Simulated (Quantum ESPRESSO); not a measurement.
**TlBr under changes of volume**

One of the cells (31.522 Å³/atom); the others are scaled copies at fixed shape and fractional positions:

```xyz
2
Lattice="3.9800 0.0000 0.0000 0.0000 3.9800 0.0000 0.0000 0.0000 3.9800" Properties=species:S:1:pos:R:3 pbc="T T T"
Tl    0.0000    0.0000    0.0000
Br    1.9900    1.9900    1.9900
```

- Program: Quantum ESPRESSO 7.5
- Functional: LDA
- Potentials or basis: GBRV 1.5 LDA
- Cutoff: 612 eV
- Density cutoff: 4898 eV
- k mesh: 7 × 7 × 7
- Occupations: fermi-dirac, width 0.05 eV
- Spin: no spin polarisation

```csv
volume (Å³/atom),energy over the lowest point (meV/atom),pressure (GPa),gap on the mesh (eV)
29.631,0.00,-1.5,2.06
30.262,6.57,-2.1,2.08
30.892,14.99,-2.5,2.11
31.522,25.09,-2.9,2.13
32.153,?,?,?
32.783,49.49,-3.6,2.18
33.414,63.42,-3.8,2.20
```

Task: What does the run at 32.153 Å³/atom give?

Result: Energy over the lowest point 36.67 meV/atom; pressure -3.3 GPa; gap on the mesh 2.16 eV.

Worked out: A Birch-Murnaghan fit of order 3 (a polynomial in V^(-2/3)) to the other rows has no minimum within the range. It gives 36.66 meV/atom at 32.153 Å³/atom, against the run's 36.67, and -dE/dV = -3.1 GPa, against -3.3. A straight line through the other rows of the gap, of slope 1.19 eV per unit of ln V (its deformation potential), gives 2.16 eV, against the run's 2.16.

Energies are extrapolated to zero smearing.

Caveats: spin-orbit coupling is left out, which as a rule narrows the gap of such compounds by several tenths of an eV; an odd mesh through Γ misses points on the zone boundary, where band edges often lie.

Cost: 7 timed runs behind this (LDA single point; inputs of 2 atoms) took 6.3 to 7.2 s of wall time each (median 6.7 s), on 2 MPI ranks of AMD EPYC 9R45 (Zen 5). Launch command: `OMP_NUM_THREADS=1 mpirun -n 2 pw.x -nk 2 -in pw.in > pw.out`. The hosts were shared with other jobs, which can slow a run.
